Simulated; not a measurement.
Method: DFT, r2SCAN, PAW with the program's default frozen-core files, scalar-relativistic.

Each compound is held at the geometry listed; prototypes and MP cells needn't be known phases (conventional cell, sites, settings):

LiBr: Fm-3m, a = 5.45 Å, b = 5.45 Å, c = 5.45 Å, α = 90.00°, β = 90.00°, γ = 90.00°; Li 4a (0.000 0.000 0.000), Br 4b (0.500 0.000 0.000); MP-relaxed cell mp-23259; 10×10×10 k mesh, smearing 0.03 eV, no spin
AgBr: Fm-3m, a = 5.78 Å, b = 5.78 Å, c = 5.78 Å, α = 90.00°, β = 90.00°, γ = 90.00°; Ag 4a (0.000 0.000 0.000), Br 4b (0.500 0.000 0.000); MP-relaxed cell mp-23231; 7×7×7 k mesh, smearing 0.02 eV, no spin
HgBr: I4/mmm, a = 4.74 Å, b = 4.74 Å, c = 11.29 Å, α = 90.00°, β = 90.00°, γ = 90.00°; Hg 4e (0.500 0.500 0.385), Br 4e (0.500 0.500 0.157); MP-relaxed cell mp-23177; 7×7×7 k mesh, smearing 0.01 eV, no spin
TlBr: Fm-3m, a = 6.68 Å, b = 6.68 Å, c = 6.68 Å, α = 90.00°, β = 90.00°, γ = 90.00°; Tl 4a (0.000 0.000 0.000), Br 4b (0.500 0.000 0.000); MP-relaxed cell mp-568560; 6×6×6 k mesh, smearing 0.02 eV, no spin

Semilocal functionals give too small gaps and can close them; gaps under 0.4 eV may also close off the mesh.

No spin–orbit coupling, which matters for the heavy atoms here.

The table gives the Bader charge on Br.

```
     compound   charge      gap
 LiBr (Fm-3m)        ?  5.97 eV
 AgBr (Fm-3m)        ?  1.29 eV
HgBr (I4/mmm)  -0.45 e  2.40 eV
 TlBr (Fm-3m)  -0.68 e  2.51 eV
```

Give the missing entry: row "LiBr (Fm-3m)", column "charge".

-0.91 e.

Fill in "charge" for the row "AgBr (Fm-3m)".

-0.54 e.

Timing: 4 timed runs behind this (inputs of 2 to 4 atoms) took 13 to 72 s of wall time each, on one thread of various Arm Neoverse processors (where recorded). Launch command of the longest: `dft run input.yaml --threads 1 --pin off --max-ram 4096MiB --backend cpu --events-out ev --progress --plain --runs-dir out`. Some hosts were shared, and the program was a development build.
